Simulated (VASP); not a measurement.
Nb2SnC:

```
CELL_PARAMETERS angstrom
3.28321 0.00000 0.00000
-1.64160 2.84334 0.00000
0.00000 0.00000 13.76861
ATOMIC_POSITIONS crystal
Nb 0.33333 0.66667 0.08332
Nb 0.33333 0.66667 0.41668
Nb 0.66667 0.33333 0.58332
Nb 0.66667 0.33333 0.91668
Sn 0.33333 0.66667 0.75000
Sn 0.66667 0.33333 0.25000
C 0.00000 0.00000 0.00000
C 0.00000 0.00000 0.50000
```

The cell comes from a database or a generator and needn't be the stable form of this composition.

* Program: VASP 6.6.1
* Task: relaxation of cell and atoms
* Functional: LDA
* Potentials or basis: VASP PAW LDA potentials, release 64 (Nb_sv, Sn_d, C)
* Cutoff: 600 eV
* k mesh: 15 × 15 × 3
* Occupations: methfessel-paxton, width 0.1 eV
* Spin: no spin polarisation

At the start: pressure -10.0 GPa; volume 16.07 Å³/atom.

Question: Where does the relaxation end?

Answer: Over 12 steps the energy falls by 27.1 meV/atom and the volume is 15.26 Å³/atom (-5.0 %); space group P6_3/mmc (No. 194, to 0.05 Å).

Step by step:
```tsv
step	energy change (eV)	largest force (eV/Å)	pressure (GPa)	volume (Å³)
1	0.0000	0.6158	-9.99	128.53
2	0.7974	2.1521	28.07	110.79
3	-0.2112	0.0856	-0.51	122.61
4	-0.2115	0.1117	-0.14	122.42
5	-0.2114	0.1281	0.08	122.30
6	-0.2157	0.0307	0.16	122.05
7	-0.2164	0.0361	0.24	121.88
8	-0.2165	0.0309	0.23	121.89
9	-0.2167	0.0389	-0.34	122.25
10	-0.2168	0.0375	-0.16	122.13
11	-0.2169	0.0201	0.01	122.11
12	-0.2169	0.0033	-0.04	122.11
```

Final structure:
```cif
data_structure
_symmetry_space_group_name_H-M 'P 1'
_symmetry_Int_Tables_number 1
_cell_length_a 3.2140
_cell_length_b 3.2140
_cell_length_c 13.6505
_cell_angle_alpha 90.000
_cell_angle_beta 90.000
_cell_angle_gamma 120.000
_cell_volume 122.11
loop_
_atom_site_label
_atom_site_type_symbol
_atom_site_fract_x
_atom_site_fract_y
_atom_site_fract_z
_atom_site_occupancy
Nb1 Nb 0.33333 0.66667 0.08305 1
Nb2 Nb 0.33333 0.66667 0.41695 1
Nb3 Nb 0.66667 0.33333 0.58305 1
Nb4 Nb 0.66667 0.33333 0.91695 1
Sn1 Sn 0.33333 0.66667 0.75000 1
Sn2 Sn 0.66667 0.33333 0.25000 1
C1 C 0.00000 0.00000 0.00000 1
C2 C 0.00000 0.00000 0.50000 1
```

Cost: the LDA cell relaxation behind this (8 atoms in its input) needed 26 min of wall time on 2 MPI ranks of Intel Xeon Platinum 8559C (Emerald Rapids). Launch command: `mpirun -np 2 vasp_std > vasp.out`. The host was shared with other jobs.
